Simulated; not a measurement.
The system is BaZn2As2.

```
CELL_PARAMETERS angstrom
-2.05379 2.05379 6.81097
2.05379 -2.05379 6.81097
2.05379 2.05379 -6.81097
ATOMIC_POSITIONS crystal
Ba 0.00000 0.00000 0.00000
As 0.36139 0.36139 0.00000
As 0.63861 0.63861 0.00000
Zn 0.25000 0.75000 0.50000
Zn 0.75000 0.25000 0.50000
```

The cell is a database's computed one.

* Program: an electronic-structure code
* Task: relaxation of cell and atoms
* Functional: BLYP
* Potentials or basis: built-in PAW
* Cutoff: 420 eV (not typed: the program's choice for these potentials)
* k mesh: 9 × 9 × 9
* Occupations: fermi-dirac, width 0.05 eV
* Spin: no spin polarisation

At the start: volume 22.98 Å³/atom.

Question: Where does the relaxation end?

Answer: It ends after 5 steps and the volume is 25.23 Å³/atom (+9.8 %); space group I4/mmm (No. 139, to 0.05 Å).

Step by step:
```csv
step,energy change (eV),largest force (eV/Å),volume (Å³)
1,0.0000,0.5223,114.92
2,-0.1722,0.2702,125.61
3,-0.1820,0.0340,125.89
4,-0.1822,0.0005,126.15
5,-0.1849,0.0011,126.15
```

Final structure:
```
Ba As Zn
1.0
    -2.12265    2.12265    6.99959
     2.12265   -2.12265    6.99959
     2.12265    2.12265   -6.99959
Ba As Zn
1 2 2
Cartesian
  0.0000 0.0000 0.0000
  0.0000 0.0000 5.0714
  0.0000 0.0000 8.9278
  2.1226 0.0000 3.4998
  0.0000 2.1226 3.4998
```

Caveat: the plane-wave basis is chosen anew once the cell has moved, so the energies of steps on either side of that aren't comparable; the PAW data sets come from PBE, with cores solved anew for the run's functional, which leaves a small shift of forces and pressure.

The BLYP cell relaxation behind this (5 atoms in its input) needed 49 s of wall time on 2 threads of Intel Xeon Platinum 8488C (Sapphire Rapids), with a peak memory of 0.71 GiB. Launch command: `dft run input.yaml --threads 2 --pin off --max-ram 5632MiB --backend cpu --events-out ev --progress --plain --runs-dir out`. The host was shared, so the time is rough. The program was a development build.
